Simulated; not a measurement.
CuCl2 under changes of volume

One of the cells (46.505 Å³/atom); the others are scaled copies at fixed shape and fractional positions:

```
CELL_PARAMETERS angstrom
-2.25486 2.25486 6.85990
2.25486 -2.25486 6.85990
2.25486 2.25486 -6.85990
ATOMIC_POSITIONS crystal
Cu 0.00000 0.00000 0.00000
Cl 0.00000 0.50000 0.50000
Cl 0.50000 0.00000 0.50000
```

Measurements of this composition are mostly on another form, of space group No. 12.

```yaml
Program: an electronic-structure code
Functional: PBEsol
Potentials_or_basis: all-electron LAPW, scalar-relativistic
Cutoff: 286 eV (chosen from the basis error)
Basis_error_allowed: 0.002 eV/atom
k_mesh: 8 × 8 × 8
Occupations: fermi-dirac, width 0.05 eV
Spin: no spin polarisation
```

```csv
volume (Å³/atom),energy over the lowest point (meV/atom),pressure (GPa)
43.714,1.69,0.6
44.644,0.00,0.0
45.574,1.36,-0.5
46.505,5.42,-0.9
47.435,?,?
48.365,20.43,-1.6
49.295,30.86,-1.9
```

Task: What does the run at 47.435 Å³/atom give?

Result: Energy over the lowest point 11.87 meV/atom; pressure -1.3 GPa.

Worked out: A Birch-Murnaghan fit of order 3 (a polynomial in V^(-2/3)) to the other rows has its minimum at 44.68 Å³/atom with B0 = V·E''(V) = 25 GPa and B' = 4.9 at fixed shape and positions, which overstates the stiffness. It gives 11.87 meV/atom at 47.435 Å³/atom, against the run's 11.87, and -dE/dV = -1.3 GPa, against -1.3.

Energies are extrapolated to zero smearing.

Caveats: an odd number of electrons without spin polarisation forces a metal; a magnetic or distorted state may lie lower; the run has no spin polarisation.

Cost: 7 timed runs behind this (PBEsol single point; inputs of 3 atoms) took 37 to 53 s of wall time each (median 39 s), on 2 threads of AMD EPYC 7R43 (Zen 3). Launch command: `dft run input.yaml --threads 2 --pin off --max-ram 6144MiB --backend cpu --events-out ev --progress --plain --runs-dir out`. The hosts were shared, so the times are rough. The program was a development build.
